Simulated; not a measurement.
FeSb, 4 atoms in the cell. It takes space group P6_3/mmc (No. 194, hexagonal). The conventional cell has a = 4.060 Å, b = 4.060 Å, c = 5.130 Å, α = 90.00°, β = 90.00°, γ = 120.00°. Around Sb (site symmetry -6m2) lie 6 Fe at 2.67 Å. Fe (site symmetry -3m) has 2 Fe at 2.56 Å and 6 Sb at 2.67 Å as nearest neighbours. 

| Item | Value |
| --- | --- |
| Program | unnamed code |
| Task | single point |
| Functional | PBE |
| Potentials or basis | built-in PAW |
| Cutoff | 420 eV (not typed: the program's choice for these potentials) |
| k mesh | 8 × 8 × 5 |
| Occupations | gaussian, width 0.028 eV |
| Spin | collinear spin, ferromagnetic start |
| Starting moments | [0.0, 0.0, 3.0, 3.0] μB |

Potentials or basis: built-in PAW.

Command:

```console
$ dft run input.yaml --threads 2 --pin off --max-ram 5632MiB --backend cpu --events-out ev --progress --plain --runs-dir out
```

Hardware: 2 threads of Intel(R) Xeon(R) Platinum 8488C (Sapphire Rapids), on a shared host.

Task: How long does it take, and how much memory?

Result: Run time: 7.1 s on 2 threads of Intel(R) Xeon(R) Platinum 8488C (Sapphire Rapids) (shared host), peak memory 0.53 GiB. Counts: scf iterations 17, plane waves 1421, k points 30, bands 41.
